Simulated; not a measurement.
**Moments of OsCl₄ against volume**

These are results of DFT PBE, scalar-relativistic, plane waves, PAW, not measurements.

```yaml
crystal:
  lattice:
    - [3.96450, -4.16300, 0.00000]
    - [3.96450, 4.16300, 0.00000]
    - [0.00000, 0.00000, 3.56000]
  atoms:
    - { symbol: Os, position: [0.00000, 0.00000, 0.00000] }
    - { symbol: Cl, position: [0.81060, 0.18940, 0.50000] }
    - { symbol: Cl, position: [0.18940, 0.81060, 0.50000] }
    - { symbol: Cl, position: [0.28520, 0.28520, 0.00000] }
    - { symbol: Cl, position: [0.71480, 0.71480, 0.00000] }
```

| Property | Result |
| --- | --- |
| plane-wave cutoff | 420 eV |
| Γ-centred k-mesh | 6×6×10 |
| occupation rule | Gaussian smearing, 0.01 eV |
| list of starting moments (μB, in atom order) | 1 0 0 0 0 |
| check for lower electronic states after the SCF | off |

The cell is scaled evenly at fixed fractional positions, V₀ being the volume of the cell shown; start: ferromagnetic. The states are those that the runs reached from these starts; a lower one can exist. Energies are extrapolated to zero smearing.

Site moments are spin moments in atom-centred spheres that scale with the neighbour distance.

```csv
V/V₀,E above lowest (meV/atom),P (GPa),cell moment (μB),site moments (μB)
0.800,432.2,30.5,0.02,none over 0.05
0.860,?,?,?,?
0.920,?,?,?,?
0.960,30.4,6.2,2.00,"Os +0.97, Cl +0.19 (×2)"
1.000,5.5,2.5,2.00,"Os +1.00, Cl +0.19 (×2)"
1.040,0.0,-0.5,2.00,"Os +1.04, Cl +0.19 (×2)"
1.100,19.8,-3.8,2.00,"Os +1.08, Cl +0.19 (×2)"
1.180,83.7,-6.8,2.00,"Os +1.13, Cl +0.19 (×2)"
```

Fill in the withheld rows.

The withheld rows:

| V/V₀ | E above lowest (meV/atom) | P (GPa) | cell moment (μB) | site moments (μB) |
| --- | --- | --- | --- | --- |
| 0.860 | 211.6 | 19.7 | 1.90 | Os +0.83, Cl +0.19 (×2) |
| 0.920 | 79.5 | 10.7 | 1.99 | Os +0.93, Cl +0.19 (×2) |

Cost: 8 runs of about 5.3 core-minutes in all, on Arm Neoverse V2 (shared hosts).